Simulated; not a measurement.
The system is NbRu.

```
Ru Nb
1.0
     3.00000    0.00000    0.00000
     0.00000    3.00000    0.00000
     0.00000    0.00000    3.38000
Ru Nb
1 1
Direct
  0.50000 0.50000 0.50000
  0.00000 0.00000 0.00000
```

```yaml
Program: an electronic-structure code
Task: single point
Functional: PBE
Potentials_or_basis: built-in PAW
Cutoff: "420 eV (not typed: the program's choice for these potentials)"
k_mesh: 9 × 9 × 8
Occupations: fermi-dirac, width 0.05 eV
Spin: no spin polarisation
```

On this cell: pressure 13.0 GPa; largest force under 0.003 eV/Å; band gap on the k mesh none (metal or under the smearing width).

The same run follows on a disturbed copy (atoms moved at random, drawn with an rms of 0.05 Å):

```
Ru Nb
1.0
     3.00000    0.00000    0.00000
     0.00000    3.00000    0.00000
     0.00000    0.00000    3.38000
Ru Nb
1 1
Direct
  0.49761 0.51163 0.51026
  0.98821 0.99685 0.99057
```

Q: What changes?

A: The energy (extrapolated to zero smearing) moves by +8.7 meV/atom; pressure 13.5 GPa; largest force 0.413 eV/Å; band gap on the k mesh none (metal or under the smearing width).

Forces in eV/Å, atoms in the order of the input:
```
Ru  -0.151 -0.233 -0.306
Nb   0.151  0.233  0.306
```

Stress tensor (GPa, compression positive):
```
14.39  0.05  0.04
 0.05 14.17  0.06
 0.04  0.06 12.07
```

Time and hardware: of two timed runs behind this (PBE single point; inputs of 2 atoms), the shorter took 1.6 s of wall time and the longer 8.7 s, on 2 threads of Arm Neoverse V2. Launch command: `dft run input.yaml --threads 2 --pin off --max-ram 5120MiB --backend cpu --events-out ev --progress --plain --runs-dir out`. The hosts were shared, and the program was a development build.
